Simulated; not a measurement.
This script for a band structure of GaSb, space group I-4m2 with the Python package of the program (0.2.0) holds a mistake.

`bands_gasb.py`:
```python
"""Band structure of GaSb."""

import dft as az
import matplotlib.pyplot as plt
import numpy as np

lattice = az.Lattice.of(
    (-2.753434, 2.753434, 1.590707),
    (2.753434, -2.753434, 1.590707),
    (2.753434, 2.753434, -1.590707),
)
sites = [
    ("Ga", (0.25, 0.75, 0.5)),
    ("Sb", (0.0, 0.0, 0.0)),
]
gasb = az.Crystal(lattice=lattice)
for symbol, position in sites:
    gasb = gasb.atom(symbol, position)

# vertices of the path, as fractions of the reciprocal vectors
path = [
    ("G", (0.0, 0.0, 0.0)),
    ("X", (-0.5, 0.5, 0.0)),
    ("M", (-0.5, 0.5, 0.5)),
    ("G", (0.0, 0.0, 0.0)),
    ("Z", (-0.33344, -0.33344, 0.33344)),
]
base = (
    gasb.calculation()
    .pseudopotentials("paw")
    .occupations("Fixed")
    .functional("lda")
    .kpoints(8)
    .band_structure([point for _, point in path], intervals=4)
    .scf(extra_bands=8)
)
out = base.run(threads=1, backend="cpu")
rep = out.report

energy = rep["free_energy_ev"]
print("F of the GaSb cell: {:.6f} eV = {:.6f} Ry = {:.6f} Ha".format(energy, energy / 13.605693, energy / 27.211386))
print("Fermi level {:.4f} eV, {} k-points, {} symmetry operations".format(rep["fermi_energy_ev"], rep["n_kpoints"], rep["n_symmetry_ops"]))

bands = out.band_structure()
fermi = bands.fermi_energy_ev
print(f"zero of the bands: {fermi:.3f} eV, the Fermi level found on the SCF mesh")
reciprocal = 2 * np.pi * np.linalg.inv(out.lattice.cell_ang).T
steps = np.linalg.norm(np.diff(bands.kpoints_frac @ reciprocal, axis=0), axis=1)
distance = np.concatenate([[0], np.cumsum(steps)])
fig, ax = plt.subplots(figsize=(5, 4))
for channel, colour in zip(bands.channels, ("C0", "C3")):
    ax.plot(distance, channel.eigenvalues_ev - fermi, colour, lw=1)
ax.set_xticks(distance[::4], [label for label, _ in path])
ax.set(ylim=(-6, 6), ylabel="E - E_F (eV)", xlim=(0, distance[-1]))
ax.grid(axis="x")
fig.savefig("bands.png", dpi=100)
first = bands.channels[0].eigenvalues_ev - fermi
near = np.argsort(np.abs(first.mean(axis=0)))[:4]
for band in sorted(near):
    print(f"band {band + 1}: {first[:, band].min():.3f} to {first[:, band].max():.3f} eV")
```

```console
$ python bands_gasb.py
DeckWarning: basis.ecutwfc = 420 eV, auto-derived from the records' recommended cutoffs: set by Ga (normal level)
RunWarning: iter 1: σ=0 fill of 14 bands saw a band overlap (occupied 11.3830 eV > unoccupied 7.5747 eV) — on an unconverged iterate often a transient of an unconverged empty band; one that stands at [...]
RunWarning: a fill by count may have filled part of one level: at k-index 45 the highest filled band, 7.954760 eV, and the lowest empty band, 7.954760 eV, stand 7.994e-13 eV apart, within the solve's [...]
RunWarning: the bands overlap at the fill by count (14 filled at each k-point of a channel): the highest filled level, 11.412765 eV at k-index 4, stands 3.8179 eV over the lowest empty one, 7.594873 [...]
F of the GaSb cell: -10042.028892 eV = -738.075517 Ry = -369.037758 Ha
Fermi level 11.4128 eV, 59 k-points, 8 symmetry operations
zero of the bands: 11.413 eV, the Fermi level found on the SCF mesh
band 13: -6.696 to -1.749 eV
band 14: -6.696 to 0.000 eV
band 15: -4.790 to 2.464 eV
band 16: -0.682 to 3.518 eV
```
(Warnings from the package without file and line, shortened.)

No error stopped it. What is wrong with the input all the same?

The fault: fixed occupations, though the bands overlap at this level of theory. The correction:

```diff
--- before
+++ after
@@ -30,3 +30,3 @@
     .pseudopotentials("paw")
-    .occupations("Fixed")
+    .occupations("fermi_dirac", width=0.1)
     .functional("lda")
```

The mended script runs so:

Output of `python bands_gasb.py`:
```text
DeckWarning: basis.ecutwfc = 420 eV, auto-derived from the records' recommended cutoffs: set by Ga (normal level)
F of the GaSb cell: -10042.722964 eV = -738.126530 Ry = -369.063265 Ha
Fermi level 9.5662 eV, 59 k-points, 8 symmetry operations
zero of the bands: 9.566 eV, the Fermi level found on the SCF mesh
band 13: -4.875 to 0.053 eV
band 14: -4.875 to 1.826 eV
band 15: -2.931 to 4.289 eV
band 16: 1.191 to 5.374 eV
```
(Warnings from the package without file and line.)

Total energies depend on the potentials; only differences at equal settings carry meaning. A total without «per atom» is that of the whole cell that was run. For a metal this k-point mesh is coarse: on a finer one energies can move by several to tens of meV an atom and pressures by half a GPa or more, differences at one mesh by less. The zero of the levels is a convention of the potentials, so an absolute Fermi energy is no work function. This cell is a computed structure, which may not be the phase found in nature. Levels are Kohn-Sham eigenvalues on this mesh, without spin-orbit coupling. The whole script took 8.7 s on 1 thread of Arm Neoverse V2, with other jobs on the host, peak memory 0.45 GiB.
